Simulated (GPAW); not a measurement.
MoW in GPAW: convergence with k mesh

MoW:

```
W Mo
1.0
     1.57928   -2.23430    0.00000
     1.57928    2.23430    0.00000
     0.00000    0.00000    4.48659
W Mo
1 1
Direct
  0.50000 0.50000 0.50000
  0.00000 0.00000 0.00000
```

The cell comes from a database or a generator and needn't be the stable form of this composition.

| Quantity | Value |
| --- | --- |
| Program | GPAW 26.7.0 |
| Task | convergence study |
| Functional | LDA |
| Potentials or basis | the program's PAW data sets (release 1.2.1) made for this functional |
| Cutoff | 600 eV |
| Basis | pw |
| k mesh | 2 × 2 × 2 |
| Occupations | fermi-dirac, width 0.05 eV |
| Spin | no spin polarisation |

These are the settings of the first run; the series varies k mesh, with any setting tied to it.

Hardware: 1 thread of Intel(R) Xeon(R) Processor @ 2.50GHz (Skylake/Cascade Lake) (shared host).

```
     k mesh  energy less the tightest run, at zero smearing (meV/atom)  pressure (GPa)  SCF cycles  CPU time (s)  peak memory (GiB)
  2 × 2 × 2                                                     162.04          -15.52          13            10               0.15
  3 × 3 × 2                                                     123.02           -9.14          10            13               0.15
  4 × 4 × 3                                                      59.42          -12.57          11            16               0.15
  5 × 5 × 3                                                      -9.59          -11.25          11            17               0.15
  7 × 7 × 4                                                       6.58          -12.15          10            46               0.17
  8 × 8 × 5                                                      -3.21          -11.67          10            54               0.18
  9 × 9 × 6                                                      -8.19          -12.02          10            93                0.2
11 × 11 × 7                                                       7.43          -11.49          10           120               0.23
14 × 14 × 8                                                       0.00          -11.88          10           230               0.33
```

Not settled before the last step: the energy (to 1 meV/atom), the pressure (to 0.1 GPa). Meshes of other sizes hit other points, so gaps and Fermi surfaces needn't settle smoothly. The tightest run that finished is the yardstick and may itself not be fully converged.

The run has no spin-orbit coupling, so splittings on W are missing.
